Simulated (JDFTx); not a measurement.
Runs of JDFTx 1.7.0 (patched build) on SiC (Moissanite 3C). Symmetry: F-43m, No. 216, cubic system. Conventional cell: a = 4.358 Å, b = 4.358 Å, c = 4.358 Å, α = 90.00°, β = 90.00°, γ = 90.00°. Si (site symmetry -43m) is surrounded by 4 C at 1.89 Å. C (site symmetry -43m) is surrounded by 4 Si at 1.89 Å. 

| level | potentials or basis | k mesh | share of exact exchange | SCF threshold on the energy | mesh quality | gap on the mesh (eV) | pressure (GPa) |
| --- | --- | --- | --- | --- | --- | --- | --- |
| PBE0 (exact-exchange share 0.2) | PseudoDojo-SR-PBE-0.5-standard with smoothed tails | 3 × 3 × 3 | 0.2 | 1e-07 Ha | coarse | 3.95 | 2.4 |
| PBEsol | PseudoDojo-SR-PBEsol-0.4.1-standard with smoothed tails | 10 × 10 × 10 | - | 1e-09 Ha | not flagged | 1.24 | -0.1 |
| PBE0 (exact-exchange share 0.1) | PseudoDojo-SR-PBE-0.5-standard with smoothed tails | 3 × 3 × 3 | 0.1 | 1e-07 Ha | coarse | (a) | 3.6 |
| PBE0 (exact-exchange share 0.4) | PseudoDojo-SR-PBE-0.5-standard with smoothed tails | 3 × 3 × 3 | 0.4 | 1e-07 Ha | coarse | (b) | (c) |
| PBE0 (exact-exchange share 0.3) | PseudoDojo-SR-PBE-0.5-standard with smoothed tails | 3 × 3 × 3 | 0.3 | 1e-07 Ha | coarse | 4.69 | 1.2 |

Alike in all rows: task single point; no spin polarisation; cell as given; cutoff (eV) 1116; smearing fermi-dirac 0.05 eV.

**Question.** Estimate the missing entries.

**Answer.** (a) 3.22; (b) 5.43; (c) 0.2.

Caveats: some runs use coarse meshes; the hybrid runs on potentials with a model core (some runs); the potentials were made for another functional, which shifts forces and pressure (some runs); an odd mesh through Γ misses points on the zone boundary, where band edges often lie (some runs).

Wall-clock times with 2 atoms in the input: PBEsol single point, 41 s on one thread of Arm Neoverse V1; PBE0 single point (4 runs), 2.3 to 3.2 min each on one thread of Intel Xeon 6975P-C (Granite Rapids). Launch command: `jdftx -c 1 -i SiC.in -o SiC.out`. Each time covers all that its run computed. The hosts were shared with other jobs, which can slow a run.
